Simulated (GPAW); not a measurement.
Wanted: an ASE script for a GPAW 26.7.0 run.

| Item | Value |
| --- | --- |
| Task | single point |
| Functional | PBE |
| Potentials or basis | GPAW PAW data sets (gpaw-data 1.2.1) |
| Cutoff | 600 eV |
| Basis | pw |
| k mesh | 7 × 7 × 7 |
| Occupations | fermi-dirac, width 0.05 eV |
| Spin | collinear spin, ferromagnetic start |
| Starting moments | [0.0, 0.0, 0.0, 4.0] μB |
| Ranks | 4 |
| Maxiter | 150 |

Crystal: MnPt3.

```xyz
4
Lattice="3.9000 0.0000 0.0000 0.0000 3.9000 0.0000 0.0000 0.0000 3.9000" Properties=species:S:1:pos:R:3 pbc="T T T"
Pt    1.9698    1.9245    0.0136
Pt    1.9633   -0.0572    1.9650
Pt   -0.0231    1.9554    1.9807
Mn   -0.0026   -0.0211    0.0471
```

The cell isn't the ideal one: atoms moved at random, drawn with an rms of 0.05 Å.

The input as run:

run.py

```python
from ase import Atoms
from ase.dft.bandgap import bandgap
from ase.io import write
from ase.units import GPa
from ase.parallel import parprint
from gpaw import GPAW, PW

atoms = Atoms(['Pt', 'Pt', 'Pt', 'Mn'],
              cell=[[3.9, 0.0, 0.0],
                    [0.0, 3.9, 0.0],
                    [0.0, 0.0, 3.9]],
              scaled_positions=[[0.505081, 0.493453, 0.003496],
                                [0.503409, -0.014659, 0.503846],
                                [-0.005926, 0.501385, 0.507879],
                                [-0.000666, -0.005411, 0.012076]],
              pbc=True)
atoms.set_initial_magnetic_moments([0.0, 0.0, 0.0, 4.0])

calc = GPAW(mode=PW(600),
            xc='PBE',
            kpts={'size': (7, 7, 7), 'gamma': True},
            occupations={'name': 'fermi-dirac', 'width': 0.05},
            nbands=54,
            convergence={'density': 1e-05, 'energy': 1e-05},
            maxiter=150,
            txt='gpaw.txt')
atoms.calc = calc
energy = atoms.get_potential_energy()
forces = atoms.get_forces()
stress = atoms.get_stress()
calc.write('gs.gpw')
write('result.traj', atoms)
parprint(f'Energy: {energy:.6f} eV')
parprint('Forces (eV/A):')
parprint(forces.round(4))
parprint('Stress (GPa):', (stress / GPa).round(3))
parprint('Moments:', calc.get_magnetic_moments().round(3))
parprint('Fermi level:', round(calc.get_fermi_level(), 4), 'eV')
parprint(f'Gap: {bandgap(calc)[0]:.4f} eV, direct: {bandgap(calc, direct=True)[0]:.4f} eV')
```

Potentials or basis: GPAW PAW data sets (gpaw-data 1.2.1), pw.

Command:

```sh
$ OMP_NUM_THREADS=1 mpirun -n 4 gpaw python run.py
```

It gave:

```
Pressure               : 5.2 GPa
Largest force          : 0.844 eV/Å
Band gap on the k mesh : none (metal or under the smearing width)
Net moment             : 4.21 μB per cell
Site moments           : Pt +0.15; Mn +3.65 μB
```

Run time: 4 min on 4 MPI ranks on Arm Neoverse V2, with other jobs on the host, peak memory 0.36 GiB a rank.
